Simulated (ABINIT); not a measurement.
The system is Nb2O5.

```
CELL_PARAMETERS angstrom
3.09110 -2.62631 0.00000
3.09110 2.62631 0.00000
-2.80016 0.00000 5.13074
ATOMIC_POSITIONS crystal
Nb 0.15030 0.22909 0.29506
Nb 0.77091 0.84970 0.70494
O 0.36268 0.79107 0.35373
O 0.76211 0.88408 0.03605
O 0.11592 0.23789 0.96395
O 0.20893 0.63732 0.64627
O 0.71714 0.28286 0.50000
```

The cell comes from a database or a generator and needn't be the stable form of this composition.

| Quantity | Value |
| --- | --- |
| Program | ABINIT 10.8.3 (patched build) |
| Task | single point |
| Functional | PBE |
| Potentials or basis | JTH PAW PBE v2.0 |
| Cutoff | 626 eV |
| k mesh | 7 × 7 × 5 |
| Occupations | fermi-dirac, width 0.05 eV |
| Spin | no spin polarisation |

On this cell: pressure -5.9 GPa; largest force 0.672 eV/Å; band gap on the k mesh 1.93 eV, indirect (least direct gap 2.42 eV).

The same run follows on a disturbed copy (atoms moved at random, drawn with an rms of 0.05 Å):

```xyz
7
Lattice="3.0911 -2.6263 0.0000 3.0911 2.6263 0.0000 -2.8002 0.0000 5.1307" Properties=species:S:1:pos:R:3 pbc="T T T"
Nb    0.3165    0.2076    1.5450
Nb    3.0381    0.1805    3.6588
O     2.6268    1.1556    1.7571
O     5.0150    0.3399    0.2075
O    -1.6216    0.3193    4.9327
O     0.7913    1.1321    3.3389
O     1.7329   -1.1204    2.5933
```

Q: What does the disturbed cell give?

A: The energy moves by +12.6 meV/atom; pressure -3.0 GPa; largest force 1.263 eV/Å; band gap on the k mesh 1.92 eV, indirect (least direct gap 2.48 eV).

Forces in eV/Å, atoms in the order of the input:
```
Nb   0.530  0.211 -0.632
Nb  -0.051  0.620 -0.293
O   -0.267 -0.429  1.157
O   -0.240  0.004 -0.268
O   -0.382 -0.083  0.727
O    0.678 -0.453 -0.409
O   -0.268  0.131 -0.282
```

Stress tensor (GPa, compression positive):
```
-0.74  0.21  1.76
 0.21 -1.02 -0.76
 1.76 -0.76 -7.34
```

Caveats: an odd mesh through Γ misses points on the zone boundary, where band edges often lie; the atomic spheres overlap.

Time and hardware: of two timed runs behind this (PBE single point; inputs of 7 atoms), the shorter took 6.6 min of wall time and the longer 12 min, on one thread of Arm Neoverse V2. Launch command: `abinit run.abi > log 2>&1`. The hosts were shared, so the times are rough.
